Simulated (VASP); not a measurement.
# CdO (Monteponite) (Fm-3m) in VASP: notebook

One crystal, CdO (Monteponite), is run at these levels: PBE+rVV10, PBE+TS; tasks: relaxation of cell and atoms.

Program: VASP 6.6.1. These are calculated values, not measurements. Logs are shortened: lines on timing, memory, paths and dates and some standing lists are left out, and cuts for length are marked.

### 1 The crystal as given

It takes space group Fm-3m (No. 225, cubic). The conventional cell has a = 4.699 Å, b = 4.699 Å, c = 4.699 Å, α = 90.00°, β = 90.00°, γ = 90.00°. Cd (site symmetry m-3m) is surrounded by 6 O at 2.35 Å. O (site symmetry m-3m) has 6 Cd at 2.35 Å as nearest neighbours.

### 2 Relaxation of cell and atoms, PBE+rVV10

INCAR

```
SYSTEM = CdO
PREC = Accurate
ENCUT = 600
EDIFF = 1E-6
ISMEAR = -1
SIGMA = 0.05
LREAL = .FALSE.
LASPH = .TRUE.
NELM = 80
ALGO = Fast
ISIF = 3
LWAVE = .FALSE.
LCHARG = .FALSE.
GGA = PE
LUSE_VDW = .TRUE.
IVDW_NL = 2
BPARAM = 10.0
CPARAM = 0.0093
IBRION = 2
NSW = 60
EDIFFG = -0.01
```

KPOINTS

```
regular mesh
0
G
  10 10 10
  0 0 0
```

POSCAR

```
CdO
1.0
    0.0000000000      2.3495000000      2.3495000000
    2.3495000000      0.0000000000      2.3495000000
    2.3495000000      2.3495000000      0.0000000000
Cd O
1 1
Direct
    0.0000000000      0.0000000000      0.0000000000
    0.5000000000      0.5000000000      0.5000000000
```

Potentials or basis: VASP PAW PBE potentials, release 64 (Cd, O).

On the command line:

```
$ cat potpaw_PBE.64/Cd/POTCAR potpaw_PBE.64/O/POTCAR > POTCAR
$ mpirun -np 1 vasp_std > vasp.out
```

OUTCAR:

```text
SYSTEM = CdO
   PREC = Accurate
   ENCUT = 600
   EDIFF = 1E-6
   ISMEAR = -1
   LREAL = .FALSE.
   LASPH = .TRUE.
   NELM = 80
   ISIF = 3
   GGA = PE
   IVDW_NL = 2
   BPARAM = 10.0
   IBRION = 2
   NSW = 60
   EDIFFG = -0.01

 ion  position               nearest neighbor table
   1  0.000  0.000  0.000-   2 2.35   2 2.35   2 2.35   2 2.35   2 2.35   2 2.35
   2  0.500  0.500  0.500-   1 2.35   1 2.35   1 2.35   1 2.35   1 2.35   1 2.35

  LATTYP: Found a face centered cubic cell.
 ALAT       =     4.6990000000

  Lattice vectors:

 A1 = (   0.0000000000,   2.3495000000,   2.3495000000)
 A2 = (   2.3495000000,   0.0000000000,   2.3495000000)
 A3 = (   2.3495000000,   2.3495000000,   0.0000000000)

Analysis of symmetry for initial positions (statically):
=====================================================================
 Subroutine PRICEL returns:
 Original cell was already a primitive cell.

 Routine SETGRP: Setting up the symmetry group for a
 face centered cubic supercell.

 Subroutine GETGRP returns: Found 48 space group operations
 (whereof 48 operations were pure point group operations)
 out of a pool of 48 trial point group operations.

The static configuration has the point symmetry O_h .

Analysis of symmetry for dynamics (positions and initial velocities):
=====================================================================
 Subroutine PRICEL returns:
 Original cell was already a primitive cell.

 Routine SETGRP: Setting up the symmetry group for a
 face centered cubic supercell.

 Subroutine GETGRP returns: Found 48 space group operations
 (whereof 48 operations were pure point group operations)
 out of a pool of 48 trial point group operations.

The dynamic configuration has the point symmetry O_h .

 Subroutine INISYM returns: Found 48 space group operations
 (whereof 48 operations are pure point group operations),
 and found     1 'primitive' translations

----------------------------------------------------------------------------------------

                                     Primitive cell

  volume of cell :      25.9392

  direct lattice vectors                    reciprocal lattice vectors
     0.000000000  2.349500000  2.349500000    -0.212811236  0.212811236  0.212811236
     2.349500000  0.000000000  2.349500000     0.212811236 -0.212811236  0.212811236
     2.349500000  2.349500000  0.000000000     0.212811236  0.212811236 -0.212811236

  length of vectors
     3.322694765  3.322694765  3.322694765     0.368599874  0.368599874  0.368599874

  position of ions in fractional coordinates (direct lattice)
     0.000000000  0.000000000  0.000000000
     0.500000000  0.500000000  0.500000000

  ion indices of the primitive-cell ions
   primitive index   ion index
                 1           1
                 2           2

----------------------------------------------------------------------------------------

 KPOINTS: regular mesh

Automatic generation of k-mesh.
 Grid dimensions read from file:
 generate k-points for:   10   10   10

 Generating k-lattice:

  Cartesian coordinates                     Fractional coordinates (reciprocal lattice)
    -0.021281124  0.021281124  0.021281124     0.100000000  0.000000000  0.000000000
     0.021281124 -0.021281124  0.021281124     0.000000000  0.100000000  0.000000000
     0.021281124  0.021281124 -0.021281124     0.000000000  0.000000000  0.100000000

  Length of vectors
     0.036859987  0.036859987  0.036859987

  Shift w.r.t. Gamma in fractional coordinates (k-lattice)
     0.000000000  0.000000000  0.000000000

 Subroutine IBZKPT returns following result:
 ===========================================

 Found     47 irreducible k-points:

 Following reciprocal coordinates:
            Coordinates               Weight
  0.000000  0.000000  0.000000      1.000000
  0.100000  0.000000  0.000000      8.000000
  0.200000  0.000000  0.000000      8.000000
  0.300000  0.000000  0.000000      8.000000
  0.400000  0.000000  0.000000      8.000000
  0.500000  0.000000  0.000000      4.000000
[... 16 lines left out ...]
  0.300000  0.300000  0.000000      6.000000
  0.400000  0.300000  0.000000     24.000000
 [... further k-points ...]
   k-points           NKPTS =     47   k-points in BZ     NKDIM =     47   number of bands    NBANDS=     13
   number of dos      NEDOS =    301   number of ions     NIONS =      2
   total plane-waves  NPLWV =  21952
   dimension x,y,z NGX =    28 NGY =   28 NGZ =   28
   dimension x,y,z NGXF=    56 NGYF=   56 NGZF=   56
   ions per type =               1   1
   NGX,Y,Z   is equivalent  to a cutoff of  14.01, 14.01, 14.01 a.u.
   NGXF,Y,Z  is equivalent  to a cutoff of  28.02, 28.02, 28.02 a.u.
 SYSTEM =  CdO
   PREC   = accura    normal or accurate (medium, high low for compatibility)
   ISTART =      0    job   : 0-new  1-cont  2-samecut
   ICHARG =      2    charge: 1-file 2-atom 10-const
   ISPIN  =      1    spin polarized calculation?
   LNONCOLLINEAR =      F non collinear calculations
   LSORBIT =      F    spin-orbit coupling
   LASPH  =      T    aspherical Exc in radial PAW
   ENCUT  =  600.0 eV  44.10 Ry    6.64 a.u.   6.64  6.64  6.64*2*pi/ulx,y,z
   NELM   =     80;   NELMIN=  2; NELMDL= -5     # of ELM steps
   EDIFF  = 0.1E-05   stopping-criterion for ELM
   LREAL  =      F    real-space projection
   EDIFFG = -.1E-01   stopping-criterion for IOM
   NSW    =     60    number of steps for IOM
   IBRION =      2    ionic relax: 0-MD 1-quasi-New 2-CG
   NFREE  =      1    steps in history (QN), initial steepest desc. (CG)
   ISIF   =      3    stress and relaxation
   ISYM   =      2    0-nonsym 1-usesym 2-fastsym
   POTIM  = 0.5000    time-step for ionic-motion
   TEBEG  =    0.0;   TEEND  =   0.0 temperature during run
   PSTRESS=    0.0 pullay stress
   NELECT =      18.0000    total number of electrons
   NUPDOWN=      -1.0000    fix difference up-down
   EMIN   =  10.00;   EMAX   =-10.00  energy-range for DOS
   EFERMI =   0.00;   METHOD = LEGACY
   ISMEAR =    -1;   SIGMA  =   0.05  broadening in eV -4-tet -1-fermi 0-gaus
   EFERMI_NEDOS =   21; number of points for ismear=-14 and -15
   IALGO  =     68    algorithm
   IMIX   =      4    mixing-type and parameters
     AMIX     =   0.40;   BMIX     =  1.00
     AMIX_MAG =   1.60;   BMIX_MAG =  1.00
  volume/ion in A,a.u.               =      12.97        87.52
  Fermi-wavevector in a.u.,A,eV,Ry     =   1.449373  2.738918 28.581522  2.100683
  Thomas-Fermi vector in A             =   2.567107
   LORBIT       =      0    0 simple, 1 ext, 2 COOP (PROOUT), +10 PAW based schemes
   GGA     = PE    functional components
   LHFCALC =     F    Hartree Fock is set to
   AEXX    =    0.0000 exact exchange contribution
   IVDW_NL    =     2    kernel type
   BPARAM     =10.0000
   IVDW    =     0    specifies the selected vdW correction
   LEPSILON=     F    determine dielectric tensor
   LRPA    =     F    only Hartree local field effects (RPA)
 conjugate gradient relaxation of ions
 non-spin polarized calculation
 RMM-DIIS sequential band-by-band and
  energy-cutoff  :      600.00
  volume of cell :       25.94
 maximum number of plane-waves:       893
   NGX = 13   NGY = 13   NGZ = 13

--------------------------------------- Ionic step        1  -------------------------------------------

 number of electron      18.0000002 magnetization

 Free energy of the ion-electron system (eV)
  ---------------------------------------------------
  ext. energy  EPLUGINS =         0.00000000
  ---------------------------------------------------
  free energy    TOTEN  =        -7.04155683 eV

  energy without entropy =       -7.04101742  energy(sigma->0) =       -7.04128713

------------------------ aborting loop because EDIFF is reached ----------------------------------------

  FORCE on cell =-STRESS in cart. coord.  units (eV):
  Direction    XX          YY          ZZ          XY          YZ          ZX
  --------------------------------------------------------------------------------------
  -------------------------------------------------------------------------------------
  Total        0.8566515      0.8566515      0.8566515      0.0000000      0.0000000      0.0000000
  in kB       52.9125194     52.9125194     52.9125194      0.0000000      0.0000000      0.0000000
  external PRESSURE =      52.9125194 kB  Pullay stress =       0.0000000 kB

 VOLUME and BASIS-vectors are now :
 -----------------------------------------------------------------------------
  energy-cutoff  :      600.00
  volume of cell :       25.94
      direct lattice vectors                 reciprocal lattice vectors
     0.000000000  2.349500000  2.349500000    -0.212811236  0.212811236  0.212811236
     2.349500000  0.000000000  2.349500000     0.212811236 -0.212811236  0.212811236
     2.349500000  2.349500000  0.000000000     0.212811236  0.212811236 -0.212811236
[... 37 lines left out ...]
 POSITION                                       TOTAL-FORCE (eV/Angst)
 -----------------------------------------------------------------------------------
      0.00000      0.00000      0.00000         0.000000      0.000000      0.000000
      2.39805      2.39805      2.39805         0.000000     -0.000000     -0.000000
 -----------------------------------------------------------------------------------
    total drift:                                0.000000      0.000000      0.000000

  FREE ENERGIE OF THE ION-ELECTRON SYSTEM (eV)
  ---------------------------------------------------
  free  energy   TOTEN  =        -7.0502371929 eV

  energy  without entropy=       -7.0496707358  energy(sigma->0) =       -7.04995396

--------------------------------------- Ionic step        3  -------------------------------------------

 number of electron      17.9999995 magnetization

 Free energy of the ion-electron system (eV)
  ---------------------------------------------------
  ext. energy  EPLUGINS =         0.00000000
  ---------------------------------------------------
  free energy    TOTEN  =        -7.05691359 eV

  energy without entropy =       -7.05635984  energy(sigma->0) =       -7.05663672

 E-fermi :   1.8438     XC(G=0): -11.5603

 val. band max:        1.6743438378   @ k =   0.5000   0.0000   0.0000
 cond. band min:       2.1994053243   @ k =   0.1000   0.0000   0.0000
 fundamental gap:      0.5250614865
 Fermi energy:         1.8438107000

 k-point     1 :       0.0000    0.0000    0.0000
  band No.  band energies     occupation
      1     -15.4390      2.00000
      2      -4.9424      2.00000
      3      -4.9424      2.00000
      4      -4.9424      2.00000
      5      -4.6579      2.00000
      6      -4.6579      2.00000
      7       0.4720      2.00000
      8       0.4720      2.00000
      9       0.4720      2.00000
     10       1.1340      2.00000
     11      16.4967      0.00000
     12      18.3991      0.00000
     13      18.3991      0.00000

 k-point     2 :       0.1000    0.0000    0.0000
  band No.  band energies     occupation
      1     -15.3753      2.00000
      2      -4.9779      2.00000
      3      -4.9261      2.00000
      4      -4.9261      2.00000
      5      -4.7173      2.00000
      6      -4.7173      2.00000
      7      -0.4527      2.00000
      8       0.5948      2.00000
      9       0.5948      2.00000
     10       2.1994      0.00163
     11      15.1372      0.00000
[... 339 lines left out ...]
 k-point    24 :       0.4000    0.3000    0.0000
  band No.  band energies     occupation
      1     -14.8822      2.00000
      2      -5.2697      2.00000
      3      -4.9791      2.00000
      4      -4.6642      2.00000
      5      -4.5089      2.00000
      6      -4.3949      2.00000
      7      -1.6773      2.00000
      8      -0.0688      2.00000
      9       0.0104      2.00000
     10       5.9542      0.00000
     11      10.2529      0.00000
     12      12.3575      0.00000
     13      14.6314      0.00000

 [... further k-points ...]

------------------------ aborting loop because EDIFF is reached ----------------------------------------

  FORCE on cell =-STRESS in cart. coord.  units (eV):
  Direction    XX          YY          ZZ          XY          YZ          ZX
  --------------------------------------------------------------------------------------
  -------------------------------------------------------------------------------------
  Total        0.0012481      0.0012481      0.0012481     -0.0000000     -0.0000000     -0.0000000
  in kB        0.0743230      0.0743230      0.0743230     -0.0000000     -0.0000000     -0.0000000
  external PRESSURE =       0.0743230 kB  Pullay stress =       0.0000000 kB

 VOLUME and BASIS-vectors are now :
 -----------------------------------------------------------------------------
  energy-cutoff  :      600.00
  volume of cell :       26.90
      direct lattice vectors                 reciprocal lattice vectors
     0.000000000  2.378304136  2.378304136    -0.210233835  0.210233835  0.210233835
     2.378304136  0.000000000  2.378304136     0.210233835 -0.210233835  0.210233835
     2.378304136  2.378304136  0.000000000     0.210233835  0.210233835 -0.210233835

 POSITION                                       TOTAL-FORCE (eV/Angst)
 -----------------------------------------------------------------------------------
      0.00000      0.00000      0.00000         0.000000     -0.000000      0.000000
      2.37830      2.37830      2.37830         0.000000      0.000000     -0.000000
 -----------------------------------------------------------------------------------
    total drift:                                0.000000      0.000000      0.000000

  FREE ENERGIE OF THE ION-ELECTRON SYSTEM (eV)
  ---------------------------------------------------
  free  energy   TOTEN  =        -7.0569135874 eV

  energy  without entropy=       -7.0563598426  energy(sigma->0) =       -7.05663672

 reached required accuracy - stopping structural energy minimisation
```

Run time: 71 s. Hardware: 1 thread of Intel Xeon 6975P-C (Granite Rapids), shared host; peak memory 0.27 GiB.

What came out:

```
Free energy                            : -7.0569 eV
Relaxed volume                         : 13.45 Å³/atom
Relaxed cell                           : a = 3.363 Å, b = 3.363 Å, c = 3.363 Å, α = 60.00°, β = 60.00°, γ = 60.00°
Space group after relaxing (to 0.05 Å) : Fm-3m (No. 225)
Energy gained by relaxing              : 7.7 meV/atom
Ionic steps                            : 3
Pressure after relaxing                : 0.0 GPa
Band gap on the k mesh                 : none (metal or under the smearing width)
```

Step by step:
```csv
step,energy change (eV),largest force (eV/Å),pressure (GPa),volume (Å³)
1,0.0000,0.0000,5.29,25.94
2,-0.0087,0.0000,-3.07,27.58
3,-0.0154,0.0000,0.01,26.90
```

Final structure:
```yaml
crystal:
  lattice:
    - [0.00000, 2.37830, 2.37830]
    - [2.37830, 0.00000, 2.37830]
    - [2.37830, 2.37830, 0.00000]
  atoms:
    - { symbol: Cd, position: [0.00000, 0.00000, 0.00000] }
    - { symbol: O, position: [0.50000, 0.50000, 0.50000] }
```

Levels at points of the mesh, in eV from the Fermi level:
```
           k point  band 6  band 7  band 8  band 9  band 10  band 11  band 12  band 13
(0.00, 0.00, 0.00)   -6.50   -1.37   -1.37   -1.37    -0.71    14.65    16.56    16.56
(0.50, 0.00, 0.00)   -6.27   -3.89   -0.17   -0.17     4.19     6.87    11.56    11.56
(0.50, 0.50, 0.00)   -5.88   -4.27   -2.31   -2.31     3.55     8.18    10.84    12.84
```

Caveat: pairwise dispersion overbinds metals, which lowers pressure and volume; this crystal is a semiconductor, whose small gap the functional closes, so the metal is an error of the method. Zero-point motion and thermal expansion aren't in these numbers.

[end of part 1 of 2]
